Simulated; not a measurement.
**Band structure of CsH**

```
Cs H
1.0
     0.00000    3.18800    3.18800
     3.18800    0.00000    3.18800
     3.18800    3.18800    0.00000
Cs H
1 1
Direct
  0.00000 0.00000 0.00000
  0.50000 0.50000 0.50000
```

Atoms are numbered in the order listed.

The cell is COD entry 9008622, as deposited and not checked against the literature; nothing was relaxed.

No spin–orbit coupling, which matters for the heavy atoms here.

Level of theory: DFT, PBE, all-electron LAPW, scalar-relativistic.

Numerical set-up: a Γ-centred 8×8×8 k mesh, Fermi–Dirac smearing of 0.03 eV, basis error target 0.5 meV/atom, no spin polarisation.

Points in fractions of the reciprocal vectors of this cell: Γ (0, 0, 0), X (0.5, 0, 0.5), U (0.625, 0.25, 0.625), K (0.375, 0.375, 0.75), L (0.5, 0.5, 0.5), W (0.5, 0.25, 0.75). The path joins them by straight lines in the order Γ–X–U–K–Γ–L–W–X; legs that retrace an earlier one aren't tabulated. Energies are in eV from the top of the valence band.

Q: List the levels at U between -20 and 4.5 eV.

A: -8.47, -8.35, -8.09, -0.75, 3.50.

Q: List the levels at X between -20 and 4.5 eV.

A: -8.58, -8.15 (×2), -1.14, 3.21.

Q: List the levels at K between -20 and 4.5 eV.

A: -8.47, -8.35, -8.09, -0.75, 3.50.

Q: What is the band gap?

A: 2.33 eV, direct at L (0.5, 0.5, 0.5).

Cost: the run behind this (2 atoms in its input) took 8.9 s (wall time) on one thread of Arm Neoverse V1, with a peak memory of 0.23 GiB. The command was `dft run input.yaml --threads 1 --pin off --max-ram 2048MiB --backend cpu --events-out ev --progress --plain --runs-dir out`. The host was shared, and the program was a development build.
